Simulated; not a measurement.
LiPb: pressure against volume

LiPb, Pm-3m, a = 3.515 Å. The structure is a COD entry; whether it is the stable form wasn't checked. The program: PBEsol, PAW, 420 eV, Γ-centred 12×12×12 mesh on 2 atoms, Gaussian smearing 0.10 eV; no spin polarisation. Symmetry fixes shape and atoms, so the cell is only scaled; pressure is positive in compression.

| V (Å³/atom) | P (GPa) |
| --- | --- |
| 20.413 | 2.58 |
| 21.065 | 1.18 |
| 21.716 | 0.00 |
| 22.368 | -1.01 |
| 23.019 | ? |

**Question.** Take V0 = 21.716 Å³/atom, fit the third-order Birch–Murnaghan form to the other rows, and predict the missing pressure.

**Answer.** With the Eulerian strain f = ½[(V0/V)^(2/3) − 1] and y = P/[3f(1 + 2f)^(5/2)], the form is the line y = B0 + 1.5 B0 (B0′ − 4) f. Rows (f, y): 0.02106, 36.8; 0.01025, 36.5; -0.00976, 36.2. Means f = 0.007183, y = 36.500; Σ(Δf)² = 0.0004890, ΣΔfΔy = 0.009246; the slope is their ratio. y = 36.36 + 18.91 f GPa, so B0 = 36.4 GPa and B0′ = 4 + 2 × (18.91)/(3 × 36.36) = 4.35. At V = 23.019, f = -0.01905, y = 36.00 and P = -1.87 GPa. The run gave -1.86 GPa, so the fit is 0.01 GPa too low, a small miss on the scale of the series. The form still works here, 33 % of the fitted range beyond its end.

Spin–orbit coupling is left out, which can shift energies with elements as heavy as these.

Wall-clock times with 2 atoms in the input, where recorded: PBEsol cell relaxation, 1.6 s on 4 threads of AMD EPYC 9R45 (Zen 5); PBEsol single point (4 runs), 2.7 to 2.9 s each on one thread of Arm Neoverse V1. This isn't a like-for-like benchmark. The hosts were shared with other jobs. The program was a development build.
